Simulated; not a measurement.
# Calculated electric field gradients for LiInW2O8

The cell is a Materials Project structure (computed, not necessarily an observed phase), atoms as given.

```cif
data_LiInW2O8
_symmetry_space_group_name_H-M 'C2/c'
_symmetry_Int_Tables_number 15
_cell_length_a 9.7196
_cell_length_b 11.8126
_cell_length_c 5.0970
_cell_angle_alpha 90.000
_cell_angle_beta 91.610
_cell_angle_gamma 90.000
loop_
_atom_site_label
_atom_site_type_symbol
_atom_site_symmetry_multiplicity
_atom_site_Wyckoff_symbol
_atom_site_fract_x
_atom_site_fract_y
_atom_site_fract_z
Li Li 4 e 0.5000 0.3421 0.7500
In In 4 e 0.5000 0.8329 0.7500
W W 8 f 0.7560 0.0855 0.7530
O9 O 8 f 0.6450 0.0540 0.0683
O13 O 8 f 0.6250 0.1803 0.6061
O17 O 8 f 0.1447 0.0504 0.0569
O21 O 8 f 0.6219 0.6878 0.6059
```

One atom of each set is listed; the run and its k-mesh use a cell of 24 atoms with edges of 7.65, 7.65, 5.10 Å.

The numbers come from a DFT calculation (r2SCAN, plane waves and PAW, scalar-relativistic, 500 eV cutoff, Γ-centred 3×3×4 k-points, Fermi–Dirac smearing 0.02 eV).

Conventions: |V_zz| ≥ |V_yy| ≥ |V_xx|, η = (V_xx − V_yy)/V_zz, C_Q = eQV_zz/h.

⁶Li: I = 1, Q = -0.8080 mb; In-115: I = 9/2, Q = 772.0 mb; 17O: I = 5/2, Q = -25.58 mb. Quadrupole moments are those of Pyykkö's year-2017 table.

Question: Give the quadrupolar parameters of the distinct sites.

Answer: 

| site | atoms | first shell | V_zz (10²¹ V/m²) | η | C_Q (MHz) |
| --- | --- | --- | --- | --- | --- |
| Li | 2 | 6 O at 2.15–2.39 Å | 0.038 | 0.63 | -0.001 |
| In | 2 | 6 O at 2.16–2.22 Å | 3.15 | 0.50 | 58.8 |
| W | 4 | 6 O at 1.83–2.17 Å | 11.62 | 0.56 | – |
| O9 | 4 | 2 W at 2.00–2.17 Å, 1 In at 2.17 Å | -5.54 | 0.86 | 3.43 |
| O13 | 4 | 1 W at 1.84 Å, 1 In at 2.16 Å, 1 Li at 2.39 Å | 3.62 | 0.37 | -2.24 |
| O17 | 4 | 2 W at 1.92–2.10 Å, 1 Li at 2.15 Å; also 1 Li at 3.22 Å | -2.82 | 0.70 | 1.74 |
| O21 | 4 | 1 W at 1.83 Å, 1 Li at 2.17 Å, 1 In at 2.22 Å | 3.13 | 0.54 | -1.94 |

W has no stable isotope with a ground-state quadrupole moment in the table, so no C_Q is given.

At this cell the r2SCAN pressure is -12 GPa, so with r2SCAN the cell would shrink if it were relaxed. The entry's cell may itself be off. The largest force is 1.4 eV/Å, so the atoms aren't at the calculated equilibrium and relaxing them would move these values. Without spin–orbit coupling the gradients at and beside W can be off by some per cent, at some sites by more.

Cost: a run of the calculation behind this (24 atoms in its input) needed 91 s of wall time on one thread of Arm Neoverse V2. Command: `dft run input.yaml --threads 1 --pin off --max-ram 2560MiB --backend cpu --events-out ev --progress --plain --runs-dir out`. The host was shared, and the program was a development build.
